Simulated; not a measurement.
Crystal: TePd.

```xyz
4
Lattice="4.1521 0.0000 0.0000 -2.0760 3.5958 0.0000 0.0000 0.0000 5.6719" Properties=species:S:1:pos:R:3 pbc="T T T"
Te    2.0761    1.1986    4.2539
Te    0.0000    2.3972    1.4180
Pd    0.0000    0.0000    2.8359
Pd    0.0000    0.0000    0.0000
```

Base run:

- Program: an electronic-structure code
- Functional: PBEsol
- Potentials or basis: all-electron LAPW, scalar-relativistic
- Cutoff: 237 eV (chosen from the basis error)
- Basis error allowed: 0.002 eV/atom
- k mesh: 7 × 7 × 5
- Occupations: fermi-dirac, width 0.05 eV
- Spin: no spin polarisation

Its results: pressure -0.7 GPa.

Question: The run is repeated on the same cell with these changes: functional from PBEsol to LDA. What comes out?

Answer: Pressure -3.4 GPa.

LDA binds more tightly than PBEsol, so the same cell stands under less pressure.

Caveats: the density of states is complete only up to the lowest level of the last band computed (some runs).

Time and hardware: of two timed runs behind this (inputs of 4 atoms), the shorter took 5.2 s of wall time and the longer 28 s, on 2 threads of AMD EPYC 9R45 (Zen 5) or Arm Neoverse V1. Of these: LDA band structure, 28 s. The hosts were shared with other jobs. The program was a development build.
